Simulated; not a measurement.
# Au2S (Pn-3m): zero-pressure volume and bulk modulus with rPW86-PBE + rVV10

An exercise on one series of results from a longer session: the logs are not shown, and one member is left open.

Program: an electronic-structure code. Level of theory: DFT rPW86-PBE + rVV10, scalar-relativistic, plane waves, PAW. These are calculated values, not measurements.

1 further run of the same task is left out (it didn't finish). Runs told in other sessions of the task aren't counted.

### The starting structure

Symmetry: Pn-3m, No. 224, cubic system. Conventional cell: a = 5.021 Å, b = 5.021 Å, c = 5.021 Å, α = 90.00°, β = 90.00°, γ = 90.00°. Around S (site symmetry -43m) lie 4 Au at 2.17 Å. Au (site symmetry -3m) is surrounded by 2 S at 2.17 Å.

As a file:

```cif
data_structure
_symmetry_space_group_name_H-M 'Pn-3m:1'
_symmetry_Int_Tables_number 224
_cell_length_a 5.0206
_cell_length_b 5.0206
_cell_length_c 5.0206
_cell_angle_alpha 90.000
_cell_angle_beta 90.000
_cell_angle_gamma 90.000
_cell_volume 126.55
loop_
_atom_site_label
_atom_site_type_symbol
_atom_site_symmetry_multiplicity
_atom_site_Wyckoff_symbol
_atom_site_fract_x
_atom_site_fract_y
_atom_site_fract_z
_atom_site_occupancy
S1 S 2 a 0.00000 0.00000 0.00000 1
Au1 Au 4 b 0.25000 0.25000 0.25000 1
```

An earlier run on this cell at PBE gave 19.37 GPa at 21.092 Å³/atom (6×6×6 mesh), gap on the mesh 1.38 eV. The cell is compressed at this level.

Set-up of the first run:

Contents of input.yaml:

```yaml
crystal:
  lattice:
    - [5.0205699262, 0.0, 0.0]
    - [0.0, 5.0205699262, 0.0]
    - [0.0, 0.0, 5.0205699262]
  atoms:
    - { symbol: S, position: [0.0, 0.0, 0.0] }
    - { symbol: S, position: [0.5, 0.5, 0.5] }
    - { symbol: Au, position: [0.25, 0.25, 0.25] }
    - { symbol: Au, position: [0.25, 0.75, 0.75] }
    - { symbol: Au, position: [0.75, 0.75, 0.25] }
    - { symbol: Au, position: [0.75, 0.25, 0.75] }
basis:
  ecutwfc: 420
  ecutrho_ratio: 4
kpoints:
  mp_grid: { grid: [6, 6, 6] }
hamiltonian:
  xc: { exchange: rpw86, correlation: pbe }
  dispersion: rvv10
scf:
  occupations: { method: gaussian, width: 0.05 }
output:
  forces: true
  stress: true
  eigenvalues: true
```

On the command line:

```console
$ dft run input.yaml --threads 4 --pin off --max-ram 8192MiB --backend cpu --events-out ev --progress --plain --runs-dir out
```

Among the steps run: At the given cell; Stepping to 23.622 Å³/atom; Stepping to 25.305 Å³/atom; Volume × 0.98 of the new zero; Volume × 1.02 of the new zero; Volume × 0.96 of the new zero; Volume × 1.04 of the new zero.

One of the session's tables, all rows but one given; the rest of the session is left out.

It belongs to the step «Energy and pressure against volume». 

```
volume (Å³/atom)  energy (meV/atom)  pressure (GPa)
          24.293              10.20            3.32
          24.799                  ?               ?
          25.305               0.00            0.04
          25.811               2.07           -1.32
          26.317               8.17           -2.51
```

Estimate the missing values for volume (Å³/atom) = 24.799.

Worked estimate for «energy (meV/atom)». A straight line through the neighbours (24.293, 10.20) and (25.305, 0.00) gives 10.20 + (0.00 − 10.20) × (24.799 − 24.293) / (25.305 − 24.293) = 5.10; a parabola fitted to 3 rows on both sides gives 2.71.

**Answer.** energy (meV/atom): 2.51; pressure (GPa): 1.58. In «energy (meV/atom)» the line misses by +2.59 and the parabola by +0.20.

Run times: 8 of the runs behind this (inputs of 6 atoms) needed 2.1 to 3.4 s of wall time each (median 3.4 s), on 4 threads of Arm Neoverse V1. For example: PBE single point, 2.1 s. The hosts were shared with other jobs. The program was a development build.
